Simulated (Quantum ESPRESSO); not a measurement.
**CuCl under changes of volume**

One of the cells (21.250 Å³/atom); the others are scaled copies at fixed shape and fractional positions:

```
CELL_PARAMETERS angstrom
3.91000 0.00000 0.00000
-1.95500 3.38616 0.00000
0.00000 0.00000 6.42000
ATOMIC_POSITIONS crystal
Cu 0.66667 0.33333 0.50000
Cu 0.33333 0.66667 0.00000
Cl 0.66667 0.33333 0.88500
Cl 0.33333 0.66667 0.38500
```

| Item | Value |
| --- | --- |
| Program | Quantum ESPRESSO 7.5 |
| Functional | PBE |
| Potentials or basis | SSSP 1.3 efficiency PBE |
| Cutoff | 748 eV |
| Density cutoff | 5987 eV |
| k mesh | 8 × 8 × 4 |
| Occupations | fermi-dirac, width 0.05 eV |
| Spin | no spin polarisation |

```tsv
volume (Å³/atom)	energy over the lowest point (meV/atom)	pressure (GPa)	gap on the mesh (eV)	largest force (eV/Å)
19.975	0.00	-0.1	0.51	0.099
20.400	1.14	-1.1	0.48	0.079
20.825	4.70	-1.9	0.44	0.060
21.250	10.41	-2.7	0.41	0.043
21.675	17.99	-3.3	0.38	0.028
22.100	?	?	?	?
22.525	37.90	-4.4	0.33	0.001
```

Task: What does the run at 22.100 Å³/atom give?

Result: Energy over the lowest point 27.22 meV/atom; pressure -3.9 GPa; gap on the mesh 0.35 eV; largest force 0.014 eV/Å.

Worked out: A Birch-Murnaghan fit of order 3 (a polynomial in V^(-2/3)) to the other rows has its minimum at 20.00 Å³/atom with B0 = V·E''(V) = 49 GPa and B' = 5.0 at fixed shape and positions, which overstates the stiffness. It gives 27.22 meV/atom at 22.100 Å³/atom, against the run's 27.22, and -dE/dV = -3.8 GPa, against -3.9. A straight line through the other rows of the gap, of slope -1.52 eV per unit of ln V (its deformation potential), gives 0.35 eV, against the run's 0.35.

Energies are extrapolated to zero smearing.

Timing: 7 timed runs behind this (PBE single point; inputs of 4 atoms) took 84 to 90 s of wall time each (median 84 s), on one thread of Arm Neoverse V1. Launch command: `OMP_NUM_THREADS=1 pw.x -in pw.in > pw.out`. The hosts were shared, so the times are rough.
